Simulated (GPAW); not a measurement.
Runs of GPAW 26.7.0 on AlNi3. Symmetry: Pm-3m, No. 221, cubic system. Conventional cell: a = 3.523 Å, b = 3.523 Å, c = 3.523 Å, α = 90.00°, β = 90.00°, γ = 90.00°. Around Ni (site symmetry 4/mmm) lie 8 Ni at 2.49 Å and 4 Al at 2.49 Å. Al (site symmetry m-3m) has 12 Ni at 2.49 Å as nearest neighbours. The cell is a database's computed one.

```tsv
cell	target pressure	gap on the mesh (eV)	pressure (GPa)	moment (μB)
relaxed to 30 GPa	30 GPa	none	29.7	(a)
relaxed to 20 GPa	20 GPa	none	19.9	0.59
relaxed to 2 GPa	2 GPa	none	2.0	0.66
relaxed to 10 GPa	10 GPa	none	10.0	0.63
relaxed to 5 GPa	5 GPa	none	5.1	(b)
relaxed	-	none	0.0	0.67
```

Alike in all rows: task relaxation of cell and atoms; level PBEsol; potentials or basis PAW data sets generated in the run's folder for this functional, pw; spin collinear, ferromagnetic start; k mesh 6 × 6 × 6; cutoff (eV) 600; smearing fermi-dirac 0.05 eV.

**Question.** Estimate the missing entries.

**Answer.** (a) 0.56; (b) 0.65.

Caveats: each step starts from the last one's moments, so a moment once lost doesn't come back; the stock nickel data set gives pressures a few GPa off other programs; the real-space grid changes only in steps as the cell moves.

A gap of «none» marks a metal or a gap under the smearing width.

Cost: 6 timed runs behind this (PBEsol cell relaxation; inputs of 4 atoms) needed 1.9 to 3 min of wall time each (median 2.5 min), on one thread of Arm Neoverse V2. The hosts were shared, so the times are rough.
